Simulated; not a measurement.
Debugging cell relaxations under several functionals of MoS₂, space group P-3m1 (the DFT code, driven from Python).

Script `run_lattice.py`:
```python
'''Relaxed cell of MoS2 under several functionals.'''

import dft as az
import numpy as np

def edges_and_angles(cell):
    cell = np.asarray(cell)
    a, b, c = np.linalg.norm(cell, axis=1)
    cosines = cell[1] @ cell[2] / (b * c), cell[0] @ cell[2] / (a * c), cell[0] @ cell[1] / (a * b)
    return (a, b, c, *np.degrees(np.arccos(cosines)))

crystal = (
    az.Lattice.of((3.227465, 0.0, 0.0), (-1.613732, 2.795066, 0.0), (0.0, 0.0, 6.312473))
    .atom('Mo', (0.0, 0.0, 0.5))
    .atom('D', (1 / 3, 2 / 3, 0.255319))
    .atom('S', (2 / 3, 1 / 3, 0.744681))
)

job = crystal.calculation()
job = job.basis(530)
job = job.kpoints(length=26)
job = job.occupations('cold', width=0.1)
job = job.relax(cell=True, force_tolerance=0.005, max_steps=30)

levels = [('pbesol', 'none'), ('blyp', 'd3bj'), ('r2scan', 'd4')]
print('level            a       b       c    alpha   beta  gamma  V/atom  steps')
for name, dispersion in levels:
    seen = []
    run = job.functional(name, dispersion=dispersion).session().plan()
    res = run.execute(on_event=lambda e: seen.append(e) if e['event'] == 'relax_step' else None)
    cell = res.lattice.cell_ang
    label = name if dispersion == 'none' else f'{name}+{dispersion}'
    print('{:13s} {:7.4f} {:7.4f} {:7.4f} {:6.2f} {:6.2f} {:6.2f}'.format(label, *edges_and_angles(cell)), f'{abs(np.linalg.det(cell)) / len(res.lattice.sites):7.3f} {len(seen):5d}')
```

`python run_lattice.py` gives:
```text
Traceback (most recent call last):
  File "run_lattice.py", line 15, in <module>
    .atom('D', (1 / 3, 2 / 3, 0.255319))
     ~~~~^^^^^^^^^^^^^^^^^^^^^^^^^^^^^^^
  ...
dft.errors.InputError: .atom('D'): `D` is not an element symbol (H … Og, case-exact)
```
(Library frames cut from the traceback.)

Why does it end like this?

The fault: the element symbol isn't valid. The change:

`run_lattice.py`
```python
'''Relaxed cell of MoS2 under several functionals.'''

import dft as az
import numpy as np

def edges_and_angles(cell):
    cell = np.asarray(cell)
    a, b, c = np.linalg.norm(cell, axis=1)
    cosines = cell[1] @ cell[2] / (b * c), cell[0] @ cell[2] / (a * c), cell[0] @ cell[1] / (a * b)
    return (a, b, c, *np.degrees(np.arccos(cosines)))

crystal = (
    az.Lattice.of((3.227465, 0.0, 0.0), (-1.613732, 2.795066, 0.0), (0.0, 0.0, 6.312473))
    .atom('Mo', (0.0, 0.0, 0.5))
    .atom('S', (1 / 3, 2 / 3, 0.255319))
    .atom('S', (2 / 3, 1 / 3, 0.744681))
)

job = crystal.calculation()
job = job.basis(530)
job = job.kpoints(length=26)
job = job.occupations('cold', width=0.1)
job = job.relax(cell=True, force_tolerance=0.005, max_steps=30)

levels = [('pbesol', 'none'), ('blyp', 'd3bj'), ('r2scan', 'd4')]
print('level            a       b       c    alpha   beta  gamma  V/atom  steps')
for name, dispersion in levels:
    seen = []
    run = job.functional(name, dispersion=dispersion).session().plan()
    res = run.execute(on_event=lambda e: seen.append(e) if e['event'] == 'relax_step' else None)
    cell = res.lattice.cell_ang
    label = name if dispersion == 'none' else f'{name}+{dispersion}'
    print('{:13s} {:7.4f} {:7.4f} {:7.4f} {:6.2f} {:6.2f} {:6.2f}'.format(label, *edges_and_angles(cell)), f'{abs(np.linalg.det(cell)) / len(res.lattice.sites):7.3f} {len(seen):5d}')
```

With that change:

Output of `python run_lattice.py`:
```text
level            a       b       c    alpha   beta  gamma  V/atom  steps
pbesol         3.1495  3.1495  6.0661  90.00  90.00 120.00  17.370     8
blyp+d3bj      3.2325  3.2325  5.6123  90.00  90.00 120.00  16.929     7
r2scan+d4      3.2117  3.2117  6.0126  90.00  90.00 120.00  17.904     8
```

Notes:
- Spin is left out of this run.
- BLYP and dispersion corrections can be off by several per cent in the lattices of metals, and by several GPa in the pressure at a fixed cell.
- For a metal this k-point mesh is coarse: on a finer one energies can move by several to tens of meV an atom and pressures by half a GPa or more, differences at one mesh by less.
- The structure comes from a database of computed cells and needn't be a stable or known phase.
- Run time: 70 s on 1 thread of Arm Neoverse V2, with other jobs on the host, peak memory 0.59 GiB.
